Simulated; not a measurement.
TaSe2:

```
Ta Se
1.0
     1.73590    1.00222    6.73927
    -1.73590    1.00222    6.73927
     0.00000   -2.00445    6.73927
Ta Se
1 2
Direct
  0.99994 0.99994 0.99994
  0.58417 0.58417 0.58417
  0.74889 0.74889 0.74889
```

Measurements of this composition are mostly on another form, of space group No. 194.

| Quantity | Value |
| --- | --- |
| Program | unnamed code |
| Task | relaxation of cell and atoms |
| Functional | PBE |
| Dispersion | D4 |
| Potentials or basis | built-in PAW |
| Cutoff | 420 eV (not typed: the program's choice for these potentials) |
| k mesh | 9 × 9 × 9 |
| Occupations | fermi-dirac, width 0.05 eV |
| Spin | no spin polarisation |

At the start: volume 23.45 Å³/atom.

Q: How do energy, volume and symmetry change on relaxing?

A: It ends after 6 steps and the volume is 21.68 Å³/atom (-7.5 %); space group R3m (No. 160, to 0.05 Å).

Step by step:
```tsv
step	energy change (eV)	largest force (eV/Å)	volume (Å³)
1	0.0000	0.1315	70.35
2	-0.0261	0.0376	67.58
3	-0.0369	0.0215	65.62
4	-0.0381	0.0167	64.78
5	-0.0383	0.0071	65.05
6	-0.0376	0.0071	65.05
```

Final structure:
```
CELL_PARAMETERS angstrom
1.71786 0.99181 6.36282
-1.71786 0.99181 6.36282
0.00000 -1.98361 6.36282
ATOMIC_POSITIONS crystal
Ta 0.99999 0.99999 0.99999
Se 0.57856 0.57856 0.57856
Se 0.75445 0.75445 0.75445
```

Caveat: the plane-wave basis is chosen anew once the cell has moved, so the energies of steps on either side of that aren't comparable; pairwise dispersion overbinds metals, which lowers pressure and volume.

Cost: a run of the PBE+D4 cell relaxation behind this (3 atoms in its input) took 82 s of wall time on one thread of Intel Xeon at 2.3 GHz, with a peak memory of 0.51 GiB. The command was `dft run input.yaml --threads 1 --pin off --max-ram 3584MiB --backend cpu --events-out ev --progress --plain --runs-dir out`. The host was shared with other jobs. The program was a development build.
